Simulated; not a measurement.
## ZrSeS: the effect of Hubbard term

Crystal: ZrSeS.

```
CELL_PARAMETERS angstrom
3.75002 0.00000 0.00000
-1.87501 3.24762 0.00000
0.00000 0.00000 6.23482
ATOMIC_POSITIONS crystal
Zr 0.00000 0.00000 0.01251
Se 0.66667 0.33333 0.75338
S 0.33333 0.66667 0.23411
```

The cell comes from a database or a generator and needn't be the stable form of this composition.

Alike in all runs:

- Program: an electronic-structure code
- Task: density of states
- Functional: PBEsol
- Potentials or basis: all-electron LAPW, scalar-relativistic
- Cutoff: 213 eV (chosen from the basis error)
- Basis error allowed: 0.002 eV/atom
- k mesh: 8 × 8 × 5
- Occupations: fermi-dirac, width 0.05 eV
- Spin: no spin polarisation

```tsv
Hubbard term	gap on the mesh (eV)	pressure (GPa)	largest force (eV/Å)
none	0.65	-2.4	0.18
Zr d U = 2 eV	0.93	-0.8	0.04
Zr d U = 4 eV	?	?	?
Zr d U = 6 eV	1.80	3.0	0.31
Zr d U = 8 eV	2.40	5.2	0.51
```

Question: What does the run with Hubbard term Zr d U = 4 eV give?

Answer: gap on the mesh 1.31 eV; pressure 1.0 GPa; largest force 0.12 eV/Å.

Worked out: A parabola through the other rows of the gap on the mesh, of slope 0.219 eV per eV there, gives 1.31 eV, against the run's 1.31. A parabola through the other rows of the pressure, of slope 0.95 GPa per eV there, gives 1.0 GPa, against the run's 1.0. A parabola through the other rows of the largest force, of slope 0.0465 eV/Å per eV there, gives 0.12 eV/Å, against the run's 0.12.

Caveats: an odd mesh through Γ misses points on the zone boundary, where band edges often lie; this functional lacks dispersion, which binds the layers, so the pressure and a relaxed spacing across them are unreliable; U is the effective U less J, on atomic orbitals that reach past the spheres (some runs).

Time and hardware: 5 timed runs behind this (inputs of 3 atoms) took 18 to 29 s of wall time each (median 28 s), on 2 threads of Intel Xeon Platinum 8259CL (Skylake/Cascade Lake). Launch command: `dft run input.yaml --threads 2 --pin off --max-ram 8192MiB --backend cpu --events-out ev --progress --plain --runs-dir out`. The hosts were shared, and the program was a development build.
